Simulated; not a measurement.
Set up this calculation, as the native input.

| Item | Value |
| --- | --- |
| Task | single point |
| Functional | PBE |
| Potentials or basis | all-electron LAPW, scalar-relativistic |
| Cutoff | 280 eV (chosen from the basis error) |
| Basis error allowed | 0.001 eV/atom |
| k mesh | 3 × 7 × 6 |
| Occupations | fermi-dirac, width 0.05 eV |
| Spin | no spin polarisation |

GeSe:

```
Se Ge
1.0
    10.79000    0.00000    0.00000
     0.00000    3.82000    0.00000
     0.00000    0.00000    4.38000
Se Ge
4 4
Direct
  0.14800 0.25000 0.50300
  0.64800 0.25000 0.99700
  0.35200 0.75000 0.00300
  0.85200 0.75000 0.49700
  0.87900 0.25000 0.10600
  0.37900 0.25000 0.39400
  0.62100 0.75000 0.60600
  0.12100 0.75000 0.89400
```

These files were run (other wordings do the same):

input.yaml

```yaml
crystal:
  lattice:
    - [10.79, 0.0, 0.0]
    - [0.0, 3.82, 0.0]
    - [0.0, 0.0, 4.38]
  atoms:
    - { symbol: Se, position: [0.148, 0.25, 0.503] }
    - { symbol: Se, position: [0.648, 0.25, 0.997] }
    - { symbol: Se, position: [0.352, 0.75, 0.003] }
    - { symbol: Se, position: [0.852, 0.75, 0.497] }
    - { symbol: Ge, position: [0.879, 0.25, 0.106] }
    - { symbol: Ge, position: [0.379, 0.25, 0.394] }
    - { symbol: Ge, position: [0.621, 0.75, 0.606] }
    - { symbol: Ge, position: [0.121, 0.75, 0.894] }
kpoints:
  mp_grid: { grid: [3, 7, 6] }
scf:
  occupations: { method: fermi_dirac, width: 0.05 }
hamiltonian:
  xc: pbe
  pseudopotentials: { kind: all_electron, lapw: { basis_error: 0.001 } }
output:
  forces: true
  stress: true
  eigenvalues: true
  populations: true
```

Potentials or basis: all-electron LAPW, scalar-relativistic.

Command:

```sh
$ dft run input.yaml --threads 4 --pin off --max-ram 10240MiB --backend cpu --events-out ev --progress --plain --runs-dir out
```

It gave:

The pressure is 3.2 GPa, the largest force is 0.252 eV/Å and the band gap on the k mesh is 0.64 eV, indirect (least direct gap 0.74 eV).

Caveat: an odd mesh through Γ misses points on the zone boundary, where band edges often lie.

Wall time 55 s on 4 threads of Intel(R) Xeon(R) Platinum 8259CL CPU @ 2.50GHz (Skylake/Cascade Lake), with other jobs on the host, peak memory 1.3 GiB.
